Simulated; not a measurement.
## B2W: the effect of functional

Crystal: B2W.

```
CELL_PARAMETERS angstrom
2.99973 0.00000 0.00000
-1.49987 2.59784 0.00000
0.00000 0.00000 3.02953
ATOMIC_POSITIONS crystal
W 0.00000 0.00000 0.00000
B 0.66667 0.33333 0.50000
B 0.33333 0.66667 0.50000
```

The cell isn't the ideal one: volume scaled by 0.98.

Alike in all runs:

* Program: an electronic-structure code
* Task: single point
* Potentials or basis: all-electron LAPW, scalar-relativistic
* Basis error allowed: 0.002 eV/atom
* k mesh: 10 × 10 × 9
* Occupations: fermi-dirac, width 0.05 eV
* Spin: no spin polarisation

```tsv
functional	cutoff	pressure (GPa)
LDA	292 eV (chosen from the basis error)	?
PBEsol	289 eV (chosen from the basis error)	39.2
r2SCAN	289 eV (chosen from the basis error)	42.4
```

**Question.** What does the run with functional LDA give?

**Answer.** Pressure 31.5 GPa.

Timing: 3 timed runs behind this (inputs of 3 atoms) took 18 to 22 s of wall time each, on 2 threads of Intel Xeon at 2.5 GHz (Skylake/Cascade Lake). The hosts were shared with other jobs. The program was a development build.
